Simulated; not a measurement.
## Ionic part of the dielectric constant of NiO2 at 3 GPa, mode by mode

Theory: DFT PBE+D3(BJ), scalar-relativistic, plane waves, PAW. Cutoff 420 eV, 12×12×12 k-points (Γ-centred), fixed occupations. No spin polarisation. Phonons by linear response, acoustic sum rule imposed.

It takes space group R-3m (No. 166, trigonal). The conventional cell has a = 2.802 Å, b = 2.802 Å, c = 12.766 Å, α = 90.00°, β = 90.00°, γ = 120.00°. Ni (site symmetry -3m) is surrounded by 6 O at 1.87 Å. O (site symmetry 3m) has 3 Ni at 1.87 Å as nearest neighbours.

The primitive cell has V = 28.93 Å³ and ε∞,yy = 15.975. Each polar mode adds Δε = (4.92064×10⁷/V)·S/ν² along y, with S its oscillator strength in e²/amu, ν in cm⁻¹ and V in Å³.

**Question.** From these modes, find each Δε and ε0,yy.
```csv
ν (cm⁻¹),S_yy (e²/amu)
565.3,0.6929
```

**Answer.**
```
ν (cm⁻¹)    Δε
   565.3  3.69
```

The sum is 3.689, so ε0,yy = 19.66; the run's tensor has 19.66.

**Question.** Where do the longitudinal modes lie for a wave vector along y?

**Answer.** At 627 cm⁻¹. The Lyddane–Sachs–Teller product Π(ν_LO/ν_TO)² = 1.23 matches ε0/ε∞ = 1.23.

Cost: 1 run of about 10 core-minutes, on Intel Xeon Processor @ 2.70GHz (shared hosts).

The in-plane static response is mainly electronic: the single polar mode adds 3.69 to an ε∞ of 15.975. Such a large electronic part fits a narrow gap between strongly mixed O 2p–Ni 3d states and the empty, σ-antibonding e_g states of formally tetravalent, low-spin Ni. PBE probably exaggerates it by placing those empty states too low.

The lattice term is modest because the Ni–O bonds are short and stiff, which puts the mode at 565.3 cm⁻¹, and the contribution falls with the square of the frequency. It isn't a sign of weak polarity. The oscillator strength implies a Ni effective charge near the formal oxidation state, which in so covalent an oxide suggests charge transfer along the bonds during the vibration rather than static ionicity. The longitudinal mode nevertheless rises only to 627 cm⁻¹, since the electrons screen the macroscopic field. If ε∞ is too large, this splitting is too small, even with an accurate transverse frequency. The response along the layer normal, governed by a different polar mode, doesn't follow from these values.
